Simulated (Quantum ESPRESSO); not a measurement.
## InTe: band structure with WC

Crystal: InTe.

```
CELL_PARAMETERS angstrom
0.00000 3.08000 3.08000
3.08000 0.00000 3.08000
3.08000 3.08000 0.00000
ATOMIC_POSITIONS crystal
Te 0.50000 0.50000 0.50000
In 0.00000 0.00000 0.00000
```

| Item | Value |
| --- | --- |
| Program | Quantum ESPRESSO 7.5 |
| Task | band structure |
| Functional | WC |
| Potentials or basis | SG15 PBE 1.2 |
| Cutoff | 952 eV |
| Density cutoff | 3810 eV |
| k mesh | 8 × 8 × 8 |
| Occupations | fermi-dirac, width 0.05 eV |
| Spin | no spin polarisation |
| Mixing beta | 0.5 |
| Most SCF iterations | 120 |
| SCF threshold | 4e-10 Ry |

```json
{
  "Pressure": "0.3 GPa",
  "Band gap on the k mesh": "none (metal or under the smearing width)"
}
```

Levels at the corners of the path, in eV from the Fermi level:
| point | band 12 | band 13 | band 14 | band 15 | band 16 | band 17 | band 18 | band 19 |
| --- | --- | --- | --- | --- | --- | --- | --- | --- |
| Γ | -2.34 | -1.72 | -1.72 | -1.72 | 5.24 | 5.24 | 5.24 | 5.45 |
| X | -5.38 | -4.12 | -3.37 | -3.37 | 2.60 | 6.83 | 6.83 | 7.95 |
| W | -5.61 | -4.55 | -4.55 | 0.24 | 2.47 | 5.18 | 5.18 | 8.07 |
| K | -5.85 | -4.94 | -2.84 | -1.54 | 3.89 | 4.66 | 5.72 | 6.66 |
| Γ | -2.34 | -1.72 | -1.72 | -1.72 | 5.24 | 5.24 | 5.24 | 5.45 |
| L | -7.11 | -1.46 | -1.46 | 0.98 | 1.84 | 1.84 | 2.03 | 8.55 |
| U | -5.85 | -4.94 | -2.84 | -1.54 | 3.89 | 4.66 | 5.72 | 6.66 |
| W | -5.61 | -4.55 | -4.55 | 0.24 | 2.47 | 5.18 | 5.18 | 8.07 |
| L | -7.11 | -1.46 | -1.46 | 0.98 | 1.84 | 1.84 | 2.03 | 8.55 |
| K | -5.85 | -4.94 | -2.84 | -1.54 | 3.89 | 4.66 | 5.72 | 6.66 |
| U | -5.85 | -4.94 | -2.84 | -1.54 | 3.89 | 4.66 | 5.72 | 6.66 |
| X | -5.38 | -4.12 | -3.37 | -3.37 | 2.60 | 6.83 | 6.83 | 7.95 |

Run time: 83 s on 1 thread of AMD EPYC 7B13 (Zen 3), on a shared host, peak memory 0.12 GiB.

Caveat: the potentials were made for another functional, which shifts forces and pressure; spin-orbit coupling is left out, which moves the levels of the heavy elements.
